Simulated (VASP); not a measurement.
## CuO: equation of state with PBE

The system is CuO.

```
CELL_PARAMETERS angstrom
2.34465 -1.71340 0.00000
2.34465 1.71340 0.00000
-0.86055 0.00000 5.05944
ATOMIC_POSITIONS crystal
Cu 0.00320 0.49680 0.00000
Cu 0.49680 0.00320 0.50000
O 0.57140 0.40560 0.25370
O 0.40560 0.57140 0.75370
```

```yaml
Program: VASP 6.6.1
Task: equation of state
Functional: PBE
Potentials_or_basis: VASP PAW PBE potentials, release 64 (Cu, O)
Cutoff: 520 eV
k_mesh: 10 × 10 × 5
Occupations: fermi-dirac, width 0.05 eV
Spin: no spin polarisation
Further_INCAR_settings: ALGO = Normal; EDIFF = 1e-07; NBANDS = 25
```

* Equilibrium volume: 10.55 Å³/atom
* Bulk modulus at fixed shape and positions: 160 GPa
* Pressure derivative of the bulk modulus: 4.7

Energy against volume, from the lowest point:
```
volume (Å³/atom)  energy (meV/atom)
           9.553              57.20
           9.756              34.91
           9.959              18.65
          10.163               7.78
          10.366               1.72
          10.569               0.00
          10.772               2.15
```

All runs of the series together: 8.8 min on 1 thread of Intel(R) Xeon(R) 6975P-C (Granite Rapids), with other jobs on the host.

Caveat: the cell was scaled at fixed shape and fractional positions, which overstates the stiffness of a crystal with free parameters, most of all of layers and chains; the run has no spin polarisation.
